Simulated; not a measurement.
The system is MgTl.

```
CELL_PARAMETERS angstrom
3.62800 0.00000 0.00000
0.00000 3.62800 0.00000
0.00000 0.00000 3.62800
ATOMIC_POSITIONS crystal
Tl 0.50000 0.50000 0.50000
Mg 0.00000 0.00000 0.00000
```

```yaml
Program: an electronic-structure code
Task: single point
Functional: PBEsol
Potentials_or_basis: built-in PAW
Cutoff: "420 eV (not typed: the program's choice for these potentials)"
k_mesh: 7 × 7 × 7
Occupations: fermi-dirac, width 0.05 eV
Spin: no spin polarisation
```

On this cell: pressure -0.9 GPa; largest force zero by symmetry; band gap on the k mesh none (metal or under the smearing width).

The same run follows on a disturbed copy (atoms moved at random, drawn with an rms of 0.05 Å):

```
CELL_PARAMETERS angstrom
3.62800 0.00000 0.00000
0.00000 3.62800 0.00000
0.00000 0.00000 3.62800
ATOMIC_POSITIONS crystal
Tl 0.49819 0.50167 0.49561
Mg 0.99246 0.00681 0.00987
```

**Question.** What changes?

**Answer.** The energy (extrapolated to zero smearing) moves by +1.5 meV/atom; pressure -0.9 GPa; largest force 0.100 eV/Å; band gap on the k mesh none (metal or under the smearing width).

Forces in eV/Å, atoms in the order of the input:
```
Tl  -0.036  0.032  0.088
Mg   0.036 -0.032 -0.088
```

Caveats: the PAW data sets come from PBE, with cores solved anew for the run's functional, which leaves a small shift of forces and pressure.

Time and hardware: of two timed runs behind this (PBEsol single point; inputs of 2 atoms), the shorter took 0.41 s of wall time and the longer 2.5 s, on 2 threads of Intel Xeon 6975P-C (Granite Rapids). Launch command: `dft run input.yaml --threads 2 --pin off --max-ram 5632MiB --backend cpu --events-out ev --progress --plain --runs-dir out`. The hosts were shared, so the times are rough. The program was a development build.
